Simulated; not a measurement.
Crystal: CuF2.

```
Cu F
1.0
     3.74701    0.00000    0.00000
     0.00000    3.74701    0.00000
     0.00000    0.00000    3.60731
Cu F
1 2
Direct
  0.00000 0.00000 0.00000
  0.00000 0.50000 0.00000
  0.50000 0.00000 0.00000
```

The cell comes from a database or a generator and needn't be the stable form of this composition.

- Program: an electronic-structure code
- Task: relaxation of cell and atoms
- Functional: PBEsol
- Dispersion: D4
- Potentials or basis: built-in PAW
- Cutoff: 420 eV (not typed: the program's choice for these potentials)
- k mesh: 7 × 7 × 7
- Occupations: fermi-dirac, width 0.05 eV
- Spin: no spin polarisation

At the start: volume 16.88 Å³/atom.

**Question.** Where does the relaxation end?

**Answer.** It ends after 15 steps and the volume is 13.97 Å³/atom (-17.2 %); space group P4/mmm (No. 123, to 0.05 Å).

Step by step:
| step | energy change (eV) | largest force (eV/Å) | volume (Å³) |
| --- | --- | --- | --- |
| 1 | 0.0000 | 0.0000 | 50.65 |
| 2 | -0.0250 | 0.0000 | 49.25 |
| 3 | -0.0461 | 0.0000 | 46.85 |
| 4 | -0.0484 | 0.0000 | 46.46 |
| 5 | -0.0571 | 0.0000 | 44.72 |
| 6 | -0.0471 | 0.0000 | 44.72 |
| 7 | -0.0598 | 0.0000 | 42.22 |
| 8 | -0.0589 | 0.0000 | 42.56 |
| 9 | -0.0579 | 0.0000 | 42.86 |
| 10 | -0.0526 | 0.0000 | 42.86 |
| 11 | -0.0570 | 0.0000 | 41.93 |
| 12 | -0.0562 | 0.0000 | 42.15 |
| 13 | -0.0536 | 0.0000 | 42.15 |
| 14 | -0.0547 | 0.0000 | 41.92 |
| 15 | -0.0537 | 0.0000 | 41.92 |

Final structure:
```
Cu F
1.0
     3.68397    0.00000    0.00000
     0.00000    3.68397    0.00000
     0.00000    0.00000    3.08852
Cu F
1 2
Direct
  0.00000 0.00000 0.00000
  0.00000 0.50000 0.00000
  0.50000 0.00000 0.00000
```

Caveat: the volume moved by over 15 %; the plane-wave basis is chosen anew once the cell has moved, so the energies of steps on either side of that aren't comparable; the pressure holds a Pulay correction of +0.7 GPa for the finite cutoff; an odd number of electrons without spin polarisation forces a metal; a magnetic or distorted state may lie lower; the run has no spin polarisation; pairwise dispersion overbinds metals, which lowers pressure and volume; the PAW data sets come from PBE, with cores solved anew for the run's functional, which leaves a small shift of forces and pressure.

Timing: the PBEsol+D4 cell relaxation behind this (3 atoms in its input) took 40 s of wall time on 2 threads of Intel Xeon at 2.5 GHz (Skylake/Cascade Lake), with a peak memory of 0.38 GiB. Launch command: `dft run input.yaml --threads 2 --pin off --max-ram 5632MiB --backend cpu --events-out ev --progress --plain --runs-dir out`. The host was shared, so the time is rough. The program was a development build.
